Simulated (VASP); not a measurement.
# SnS₂: binding of layers in the RPA

SnS₂, P-3m1 (no. 164), 3 atoms in the cell. PBE, RPA total energies; PAW potentials Sn_d_GW, S_GW (PBE set).

## Input

INCAR.step1:
```
ISMEAR = 0
SIGMA = 0.05
EDIFF = 1E-8
PREC = Accurate
LASPH = T
LREAL = F
LCHARG = F
ENCUT = 300
GGA = PE
LWAVE = T
ALGO = Normal
KPAR = 8
```

INCAR.step2:
```
ISMEAR = 0
SIGMA = 0.05
EDIFF = 1E-8
PREC = Accurate
LASPH = T
LREAL = F
LCHARG = F
ENCUT = 300
GGA = PE
ALGO = Eigenval
NELM = 1
LWAVE = F
PRECFOCK = Fast
LHFCALC = T
AEXX = 1.0
ALDAC = 0.0
AGGAC = 0.0
KPAR = 8
```

INCAR.step3:
```
ISMEAR = 0
SIGMA = 0.05
EDIFF = 1E-8
PREC = Accurate
LASPH = T
LREAL = F
LCHARG = F
ENCUT = 300
GGA = PE
ALGO = ACFDT
NOMEGA = 8
LWAVE = F
PRECFOCK = Fast
ESF_SPLINES = T
```

KPOINTS.step1:
```
k-points
0
Gamma
  8 8 3
```

KPOINTS.step3:
```
k-points
0
Gamma
  4 4 2
```

POSCAR.step1:
```
SnS2
1.0
    3.6390000000      0.0000000000      0.0000000000
   -1.8195000000      3.1514664444      0.0000000000
    0.0000000000      0.0000000000      5.6180000000
Sn S
1 2
Direct
    0.0000000000      0.0000000000      0.0000000000
    0.6666666667      0.3333333333      0.7388750445
    0.3333333333      0.6666666667      0.2611249555
```

POSCAR.step4:
```
SnS2
1.0
    3.6390000000      0.0000000000      0.0000000000
   -1.8195000000      3.1514664444      0.0000000000
    0.0000000000      0.0000000000      5.7680000000
Sn S
1 2
Direct
    0.0000000000      0.0000000000      0.0000000000
    0.6666666667      0.3333333333      0.7456657420
    0.3333333333      0.6666666667      0.2543342580
```

POSCAR.step7:
```
SnS2
1.0
    3.6390000000      0.0000000000      0.0000000000
   -1.8195000000      3.1514664444      0.0000000000
    0.0000000000      0.0000000000      5.9180000000
Sn S
1 2
Direct
    0.0000000000      0.0000000000      0.0000000000
    0.6666666667      0.3333333333      0.7521122001
    0.3333333333      0.6666666667      0.2478877999
```

POSCAR.step10:
```
SnS2
1.0
    3.6390000000      0.0000000000      0.0000000000
   -1.8195000000      3.1514664444      0.0000000000
    0.0000000000      0.0000000000      6.1180000000
Sn S
1 2
Direct
    0.0000000000      0.0000000000      0.0000000000
    0.6666666667      0.3333333333      0.7602157568
    0.3333333333      0.6666666667      0.2397842432
```

POSCAR.step13:
```
SnS2
1.0
    3.6390000000      0.0000000000      0.0000000000
   -1.8195000000      3.1514664444      0.0000000000
    0.0000000000      0.0000000000      6.4680000000
Sn S
1 2
Direct
    0.0000000000      0.0000000000      0.0000000000
    0.6666666667      0.3333333333      0.7731910946
    0.3333333333      0.6666666667      0.2268089054
```

POSCAR.step16:
```
SnS2
1.0
    3.6390000000      0.0000000000      0.0000000000
   -1.8195000000      3.1514664444      0.0000000000
    0.0000000000      0.0000000000      7.0680000000
Sn S
1 2
Direct
    0.0000000000      0.0000000000      0.0000000000
    0.6666666667      0.3333333333      0.7924448217
    0.3333333333      0.6666666667      0.2075551783
```

POSCAR.step19:
```
SnS2
1.0
    3.6390000000      0.0000000000      0.0000000000
   -1.8195000000      3.1514664444      0.0000000000
    0.0000000000      0.0000000000      8.0680000000
Sn S
1 2
Direct
    0.0000000000      0.0000000000      0.0000000000
    0.6666666667      0.3333333333      0.8181705503
    0.3333333333      0.6666666667      0.1818294497
```

Commands (each step's output is kept before the next begins):
```
cat potpaw_PBE.64/Sn_d_GW/POTCAR potpaw_PBE.64/S_GW/POTCAR > POTCAR
cp INCAR.step1 INCAR
cp KPOINTS.step1 KPOINTS
cp POSCAR.step1 POSCAR
mpirun -np 8 vasp_std > vasp.out
cp INCAR.step2 INCAR
mpirun -np 8 vasp_std > vasp.out
rm WAVECAR CHG
cp INCAR.step3 INCAR
cp KPOINTS.step3 KPOINTS
mpirun -np 8 vasp_std > vasp.out
rm WAVECAR CHG
cp INCAR.step1 INCAR
cp KPOINTS.step1 KPOINTS
cp POSCAR.step4 POSCAR
mpirun -np 8 vasp_std > vasp.out
cp INCAR.step2 INCAR
mpirun -np 8 vasp_std > vasp.out
rm WAVECAR CHG
cp INCAR.step3 INCAR
cp KPOINTS.step3 KPOINTS
mpirun -np 8 vasp_std > vasp.out
rm WAVECAR CHG
cp INCAR.step1 INCAR
cp KPOINTS.step1 KPOINTS
cp POSCAR.step7 POSCAR
mpirun -np 8 vasp_std > vasp.out
cp INCAR.step2 INCAR
mpirun -np 8 vasp_std > vasp.out
rm WAVECAR CHG
cp INCAR.step3 INCAR
cp KPOINTS.step3 KPOINTS
mpirun -np 8 vasp_std > vasp.out
rm WAVECAR CHG
cp INCAR.step1 INCAR
cp KPOINTS.step1 KPOINTS
cp POSCAR.step10 POSCAR
mpirun -np 8 vasp_std > vasp.out
cp INCAR.step2 INCAR
mpirun -np 8 vasp_std > vasp.out
rm WAVECAR CHG
cp INCAR.step3 INCAR
cp KPOINTS.step3 KPOINTS
mpirun -np 8 vasp_std > vasp.out
rm WAVECAR CHG
cp INCAR.step1 INCAR
cp KPOINTS.step1 KPOINTS
cp POSCAR.step13 POSCAR
mpirun -np 8 vasp_std > vasp.out
cp INCAR.step2 INCAR
mpirun -np 8 vasp_std > vasp.out
rm WAVECAR CHG
cp INCAR.step3 INCAR
cp KPOINTS.step3 KPOINTS
mpirun -np 8 vasp_std > vasp.out
rm WAVECAR CHG
cp INCAR.step1 INCAR
cp KPOINTS.step1 KPOINTS
cp POSCAR.step16 POSCAR
mpirun -np 8 vasp_std > vasp.out
cp INCAR.step2 INCAR
mpirun -np 8 vasp_std > vasp.out
rm WAVECAR CHG
cp INCAR.step3 INCAR
cp KPOINTS.step3 KPOINTS
mpirun -np 8 vasp_std > vasp.out
rm WAVECAR CHG
cp INCAR.step1 INCAR
cp KPOINTS.step1 KPOINTS
cp POSCAR.step19 POSCAR
mpirun -np 8 vasp_std > vasp.out
cp INCAR.step2 INCAR
mpirun -np 8 vasp_std > vasp.out
rm WAVECAR CHG
cp INCAR.step3 INCAR
cp KPOINTS.step3 KPOINTS
mpirun -np 8 vasp_std > vasp.out
```

## Result

- RPA: depth below the longest distance (meV/atom): 50
- PBE: depth below the longest distance (meV/atom): 1

Energy from the last point (meV/atom) against distance:

| A, gap between atomic planes | PBE | Exact exchange, no correlation | RPA |
|---|---|---|---|
| 2.684 | 38.9 | 122.2 | -42.2 |
| 2.834 | 25.1 | 86.8 | -48 |
| 2.984 | 15.6 | 61.1 | -49.8 |
| 3.184 | 7.7 | 37.5 | -44.6 |
| 3.534 | 1.2 | 14.6 | -36.9 |
| 4.134 | -1 | 2.1 | -19.1 |
| 5.134 | 0 | 0 | 0 |

Distance at the minimum: RPA 2.9 Å, PBE 4.0 Å.

Limits: The depth is counted from 5.1 Å, where layers still attract each other, so it's less than the full binding energy; the mesh of the correlation step is only 4×4×2.

VASP 6.6.1 took 2666 s on 8 cores (Intel Xeon Platinum 8259CL @ 2.50GHz (Skylake/Cascade Lake)), a shared host.
